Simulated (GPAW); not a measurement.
# KMgH3 (Pm-3m) in GPAW: convergence with smearing function

Aim: find how far smearing function must go before the results for KMgH3 settle, at PBE. This setting moves, with any that are tied to it; all else stays.

All numbers are computed with GPAW 26.7.0; they aren't measurements. Logs are shortened: lines on timing, memory, paths and dates and some standing lists are left out, and cuts for length are marked. The log counts tension as positive stress, the text compression.

## (1) The crystal as given

Symmetry: Pm-3m, No. 221, cubic system. Conventional cell: a = 4.025 Å, b = 4.025 Å, c = 4.025 Å, α = 90.00°, β = 90.00°, γ = 90.00°. K (site symmetry m-3m) is surrounded by 12 H at 2.85 Å. Mg (site symmetry m-3m) is surrounded by 6 H at 2.01 Å. H (site symmetry 4/mmm) is surrounded by 2 Mg at 2.01 Å.

## (2) With smearing function fermi-dirac

Contents of run.py:

```python
from ase.dft.bandgap import bandgap
from ase.io import read, write
from ase.units import GPa
from gpaw import GPAW, PW

atoms = read('KMgH3.xyz')

calc = GPAW(mode=PW(800),
            xc='PBE',
            kpts={'size': (7, 7, 7), 'gamma': True},
            occupations={'name': 'fermi-dirac', 'width': 0.1},
            nbands=23,
            convergence={'density': 1e-05, 'energy': 1e-05},
            maxiter=100,
            txt='gpaw.txt')
atoms.calc = calc
energy = atoms.get_potential_energy()
forces = atoms.get_forces()
stress = atoms.get_stress()
calc.write('gs.gpw')
write('result.traj', atoms)
print(f'Energy: {energy:.6f} eV')
print('Forces (eV/A):')
print(forces.round(4))
print('Stress (GPa):', (stress / GPa).round(3))
print('Fermi level:', round(calc.get_fermi_level(), 4), 'eV')
print(f'Gap: {bandgap(calc)[0]:.4f} eV, direct: {bandgap(calc, direct=True)[0]:.4f} eV')
```

Contents of KMgH3.xyz:

```xyz
5
Lattice="4.0250000000 0.0000000000 0.0000000000 0.0000000000 4.0250000000 0.0000000000 0.0000000000 0.0000000000 4.0250000000" Properties=species:S:1:pos:R:3 pbc="T T T"
K      0.0000000000      0.0000000000      0.0000000000
Mg     2.0125000000      2.0125000000      2.0125000000
H      2.0125000000      2.0125000000      0.0000000000
H      2.0125000000      0.0000000000      2.0125000000
H      0.0000000000      2.0125000000      2.0125000000
```

Potentials or basis: GPAW PAW data sets (gpaw-data 1.2.1), pw.

Launch:

```bash
> OMP_NUM_THREADS=1 python run.py
```

Run time: 21 s. Hardware: 1 thread of Arm Neoverse V2, shared host; peak memory 0.19 GiB.

The run converged. Its results:

| Item | Value |
| --- | --- |
| Free energy | -14.3062 eV |
| Pressure | -0.1 GPa |
| Band gap on the k mesh | 2.84 eV, indirect (least direct gap 4.79 eV) |

## (3) With smearing function gaussian

Edit run.py of step 2 so:

```diff
@@ -10,3 +10,3 @@
             kpts={'size': (7, 7, 7), 'gamma': True},
-            occupations={'name': 'fermi-dirac', 'width': 0.1},
+            occupations={'name': 'methfessel-paxton', 'order': 0, 'width': 0.1},
             nbands=23,
```

KMgH3.xyz is that of step 2.

Potentials or basis: GPAW PAW data sets (gpaw-data 1.2.1), pw.

Launch:

```bash
> OMP_NUM_THREADS=1 python run.py
```

Wall time 21 s (1 thread of Arm Neoverse V2, shared host); peak memory 0.19 GiB.

Results (log left out):

```
Free energy            : -14.3062 eV
Pressure               : -0.1 GPa
Band gap on the k mesh : 2.84 eV, indirect (least direct gap 4.79 eV)
```

## (4) With smearing function marzari-vanderbilt

Edit run.py of step 3 so:

```diff
@@ -10,3 +10,3 @@
             kpts={'size': (7, 7, 7), 'gamma': True},
-            occupations={'name': 'methfessel-paxton', 'order': 0, 'width': 0.1},
+            occupations={'name': 'marzari-vanderbilt', 'width': 0.1},
             nbands=23,
```

KMgH3.xyz is that of step 3.

Launch:

```bash
> OMP_NUM_THREADS=1 python run.py
```

Wall time 21 s (1 thread of Arm Neoverse V2, shared host); peak memory 0.19 GiB.

It converged, with:

- Free energy: -14.3062 eV
- Pressure: -0.1 GPa
- Band gap on the k mesh: 2.84 eV, indirect (least direct gap 4.79 eV)

## (5) With smearing function methfessel-paxton

Edit run.py of step 4 so:

```diff
@@ -10,3 +10,3 @@
             kpts={'size': (7, 7, 7), 'gamma': True},
-            occupations={'name': 'marzari-vanderbilt', 'width': 0.1},
+            occupations={'name': 'methfessel-paxton', 'width': 0.1, 'order': 1},
             nbands=23,
```

KMgH3.xyz is that of step 4.

Launch:

```bash
> OMP_NUM_THREADS=1 python run.py
```

Wall time 21 s (1 thread of Arm Neoverse V2, shared host); peak memory 0.19 GiB.

The run converged. Its results:

```yaml
Free_energy: -14.3062 eV
Pressure: -0.1 GPa
Band_gap_on_the_k_mesh: 2.84 eV, indirect (least direct gap 4.79 eV)
```

## (6) With smearing function tetrahedron-method

Edit run.py of step 5 so:

```diff
@@ -10,3 +10,3 @@
             kpts={'size': (7, 7, 7), 'gamma': True},
-            occupations={'name': 'methfessel-paxton', 'width': 0.1, 'order': 1},
+            occupations={'name': 'tetrahedron-method'},
             nbands=23,
```

KMgH3.xyz is that of step 5.

Potentials or basis: GPAW PAW data sets (gpaw-data 1.2.1), pw.

Launch:

```bash
> OMP_NUM_THREADS=1 python run.py
```

Wall time 21 s (1 thread of Arm Neoverse V2, shared host); peak memory 0.19 GiB.

It converged, with:

| Property | Result |
| --- | --- |
| Free energy | -14.3062 eV |
| Pressure | -0.1 GPa |
| Band gap on the k mesh | 2.84 eV, indirect (least direct gap 4.79 eV) |

## (7) With smearing function improved-tetrahedron-method

Edit run.py of step 6 so:

```diff
@@ -10,3 +10,3 @@
             kpts={'size': (7, 7, 7), 'gamma': True},
-            occupations={'name': 'tetrahedron-method'},
+            occupations={'name': 'improved-tetrahedron-method'},
             nbands=23,
```

KMgH3.xyz is that of step 6.

Launch:

```bash
> OMP_NUM_THREADS=1 python run.py
```

It took 20 s on 1 thread of Arm Neoverse V2, shared host; peak memory 0.19 GiB.

The run converged. Its results:

| Quantity | Value |
| --- | --- |
| Free energy | -14.3062 eV |
| Pressure | -0.1 GPa |
| Band gap on the k mesh | 2.84 eV, indirect (least direct gap 4.79 eV) |

## (8) With smearing function fixed

Edit run.py of step 7 so:

```diff
@@ -10,3 +10,3 @@
             kpts={'size': (7, 7, 7), 'gamma': True},
-            occupations={'name': 'improved-tetrahedron-method'},
+            occupations={'width': 0.0},
             nbands=23,
```

KMgH3.xyz is that of step 7.

Potentials or basis: GPAW PAW data sets (gpaw-data 1.2.1), pw.

Launch:

```bash
> OMP_NUM_THREADS=1 python run.py
```

gpaw.txt:

```text
__  _  _
 | _ |_)|_||  |
 |__||  | ||/\| - 26.7.0

Input parameters:
  mode=PW(ecut=800.0),
  convergence={'density': 1e-05, 'energy': 1e-05},
  kpts=MonkhorstPack(size=(7, 7, 7), gamma=True),
  maxiter=100,
  nbands=23,
  occupations=Occupations(width=0.0),
  xc=XC(name='PBE')

Diagonalizing LCAO Hamiltonian
Converting LCAO to pw mode
   .---------.
  /|         |
 * |         |
 |H|   Mg    |
 | |  H      |
 | .---------.
 |/    H    /
 K---------*

Atoms  # Å, Bohr magnetons
|   | symbol |        x |        y |        z |    initial magnetic moments |
|---|--------|----------|----------|----------|-----------------------------|
| 0 |      K | 0.000000 | 0.000000 | 0.000000 | ( 0.0000,  0.0000,  0.0000) |
| 1 |     Mg | 2.012500 | 2.012500 | 2.012500 | ( 0.0000,  0.0000,  0.0000) |
| 2 |      H | 2.012500 | 2.012500 | 0.000000 | ( 0.0000,  0.0000,  0.0000) |
| 3 |      H | 2.012500 | 0.000000 | 2.012500 | ( 0.0000,  0.0000,  0.0000) |
| 4 |      H | 0.000000 | 2.012500 | 2.012500 | ( 0.0000,  0.0000,  0.0000) |

Unit cell  # Å
| periodic |        x |        y |        z |  lengths |    angles |
|----------|----------|----------|----------|----------|-----------|
|      yes | 4.025000 | 0.000000 | 0.000000 | 4.025000 | 90.000000 |
|      yes | 0.000000 | 4.025000 | 0.000000 | 4.025000 | 90.000000 |
|      yes | 0.000000 | 0.000000 | 4.025000 | 4.025000 | 90.000000 |

Number of symmetries: 48
Symmetry operations  # r_c * U_cc + t_c -> r_c
|    | kind |            matrix            |
|----|------|------------------------------|
|  0 |  E   |  1, 0, 0,  0, 1, 0,  0, 0, 1 |
|  1 |  σ   |  1, 0, 0,  0, 1, 0,  0, 0,-1 |
|  2 |  σ   |  1, 0, 0,  0, 0, 1,  0, 1, 0 |
|  3 |  C4  |  1, 0, 0,  0, 0, 1,  0,-1, 0 |
|  4 |  C4  |  1, 0, 0,  0, 0,-1,  0, 1, 0 |
|  5 |  σ   |  1, 0, 0,  0, 0,-1,  0,-1, 0 |
|  6 |  σ   |  1, 0, 0,  0,-1, 0,  0, 0, 1 |
|  7 |  C2  |  1, 0, 0,  0,-1, 0,  0, 0,-1 |
|  8 |  σ   |  0, 1, 0,  1, 0, 0,  0, 0, 1 |
|  9 |  C2  |  0, 1, 0,  1, 0, 0,  0, 0,-1 |
| 10 |  C3  |  0, 1, 0,  0, 0, 1,  1, 0, 0 |
| 11 |  S6  |  0, 1, 0,  0, 0, 1, -1, 0, 0 |
[... 177 lines left out ...]
  ecut: 6400.0  # eV

xc functional:
  name: PBE with 2 nearest neighbor stencil

convergence criteria:
- Maximum integral of absolute [dens]ity change: 1e-05 electrons / valence electron
- Maximum [total energy] change in last 3 cyles: 1e-05 eV / valence electron
- Maximum integral of absolute [eigenst]ate change: 4e-08 eV^2 / valence electron
maximum number of iterations: 100

SCF iterations
|iter     | |      energy | eigst |  dens |
|---------|-|-------------|-------|-------|
|iter:   1| |  -15.600362 | +0.05 |       |
|iter:   2| |  -15.410358 | -1.85 | -0.99 |
|iter:   3| |  -14.319523 | -1.45 | -1.02 |
|iter:   4| |  -14.303884 | -2.20 | -1.66 |
|iter:   5| |  -14.305932 | -4.10 | -2.22 |
|iter:   6| |  -14.306178 | -4.66 | -2.79 |
|iter:   7| |  -14.306180 | -6.70 | -3.87 |
|iter:   8| |  -14.306180c| -7.86c| -4.47 |
|iter:   9| |  -14.306180c| -7.88c| -5.09c|

Converged in 9 steps
Energy contributions relative to reference atoms: (reference = -21869.368594)

Energy contributions:
  Kinetic:           5.850179
  Coulomb:          -4.735206
  Zero:             -0.694160
  External:          0.000000
  Xc:              -14.726993
  Entropy:           0.000000
  Spinorbit:         0.000000
  ----------------------------
  Free energy:     -14.306180
  Extrapolated:    -14.306180

dipole moment: (-16.642521, -16.642521, -16.642521)  # |e|*Ang

Fermi level: 2.803
Eigenvalues  # (at kpt = [0.000, 0.000, 0.000])
| band index |      eig [eV] | occ [0-2] |
|------------|---------------|-----------|
|          0 |       -72.938 |     2.000 |
|        ... |               |           |
|          3 |       -39.715 |     2.000 |
|          4 |       -27.489 |     2.000 |
|          5 |       -10.981 |     2.000 |
|          6 |       -10.981 |     2.000 |
|          7 |       -10.981 |     2.000 |
|          8 |        -4.012 |     2.000 |
[... 8 lines left out ...]
|         17 |        10.442 |     0.000 |
|         18 |        10.442 |     0.000 |
|        ... |               |           |
|         22 |        15.723 |     0.000 |

Gap: 2.837 eV
Transition (v -> c):
  (s=0, k=10, n=10, [0.43, 0.00, 0.00]) -> (s=0, k=19, n=11, [0.43, 0.43, 0.43])
Direct/indirect transitions are different
Direct gap: 4.788 eV
Transition at: (s=0, k=19, n=10, [0.43, 0.43, 0.43])

Forces  # eV/Ang
|        x |        y |        z |
|----------|----------|----------|
|  0.00000 |  0.00000 |  0.00000 |  # K    0
| -0.00000 | -0.00000 | -0.00000 |  # Mg   1
|  0.00000 |  0.00000 |  0.00000 |  # H    2
|  0.00000 |  0.00000 |  0.00000 |  # H    3
|  0.00000 |  0.00000 |  0.00000 |  # H    4

Stress tensor  # eV/Ang^3
|         x |         y |        z |
|-----------|-----------|----------|
|  0.000499 | -0.000000 | 0.000000 |
| -0.000000 |  0.000499 | 0.000000 |
|  0.000000 |  0.000000 | 0.000499 |

# Writing to gs.gpw (mode='')
```

stdout:

```text
Energy: -14.306180 eV
Forces (eV/A):
[[ 0.  0.  0.]
 [-0. -0. -0.]
 [ 0.  0.  0.]
 [ 0.  0.  0.]
 [ 0.  0.  0.]]
Stress (GPa): [ 0.08  0.08  0.08  0.    0.   -0.  ]
Fermi level: 2.8025 eV
Gap: 2.8373 eV, direct: 4.7880 eV
```

Run time: 21 s. Hardware: 1 thread of Arm Neoverse V2, shared host; peak memory 0.19 GiB.

What came out:

- Free energy: -14.3062 eV
- Pressure: -0.1 GPa
- Band gap on the k mesh: 2.84 eV, indirect (least direct gap 4.79 eV)

## (9) The series at a glance

```csv
smearing function,"energy less the tightest run, at zero smearing (meV/atom)",SCF cycles,CPU time (s),peak memory (GiB)
fermi-dirac,0.00,9,21,0.19
gaussian,0.00,9,21,0.19
marzari-vanderbilt,0.00,9,21,0.19
methfessel-paxton,0.00,9,21,0.19
tetrahedron-method,0.00,9,21,0.19
improved-tetrahedron-method,0.00,9,20,0.19
fixed,0.00,9,21,0.19
```

Against the tightest run, the energy stays within 1 meV/atom from fermi-dirac on. The tightest run that finished is the yardstick and may itself not be fully converged.

Caveats: an odd mesh through Γ misses points on the zone boundary, where band edges often lie.
